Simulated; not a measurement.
## EuMg2Bi2: the effect of fixed moment

EuMg2Bi2:

```
Bi Eu Mg
1.0
     4.77160    0.00000    0.00000
    -2.38580    4.13233    0.00000
     0.00000    0.00000    7.83650
Bi Eu Mg
2 1 2
Direct
  0.33333 0.66667 0.75008
  0.66667 0.33333 0.24992
  0.00000 0.00000 0.00000
  0.33333 0.66667 0.37240
  0.66667 0.33333 0.62760
```

Alike in all runs:

| Item | Value |
| --- | --- |
| Program | unnamed code |
| Task | single point |
| Functional | PBE |
| Potentials or basis | built-in PAW |
| Cutoff | 420 eV (not typed: the program's choice for these potentials) |
| k mesh | 6 × 6 × 3 |
| Occupations | fermi-dirac, width 0.05 eV |

One run gave: energy over the lowest run 340.3 meV/atom; pressure 2.1 GPa; largest force 0.14 eV/Å. Which fixed moment did it use?
A. 0
B. 7
C. 1.8
D. 5.2
E. 8.8

E.

```csv
fixed moment,spin,starting moments,energy over the lowest run (meV/atom),pressure (GPa),largest force (eV/Å)
0,"collinear spin, program default start",-,1491.8,0.2,0.33
1.8,"collinear spin, ferromagnetic start","[0.0, 0.0, 1.8, 0.0, 0.0] μB",959.7,0.4,0.26
5.2,"collinear spin, ferromagnetic start","[0.0, 0.0, 5.2, 0.0, 0.0] μB",282.9,1.0,0.37
7,"collinear spin, ferromagnetic start","[0.0, 0.0, 7.0, 0.0, 0.0] μB",0.0,1.2,0.17
8.8,"collinear spin, ferromagnetic start","[0.0, 0.0, 8.8, 0.0, 0.0] μB",340.3,2.1,0.14
10.5,"collinear spin, ferromagnetic start","[0.0, 0.0, 10.5, 0.0, 0.0] μB",806.6,3.9,0.20
14,"collinear spin, ferromagnetic start","[0.0, 0.0, 14.0, 0.0, 0.0] μB",2056.2,9.3,0.82
```

Caveats: the total moment is fixed, so each spin has its own Fermi level; the thresholds are loose for stress.

Cost: 7 timed runs behind this (PBE single point; inputs of 5 atoms) took 19 to 30 s of wall time each (median 23 s), on 2 threads of Arm Neoverse N1. Launch command: `dft run input.yaml --threads 2 --pin off --max-ram 5632MiB --backend cpu --events-out ev --progress --plain --runs-dir out`. The hosts were shared, so the times are rough. The program was a development build.
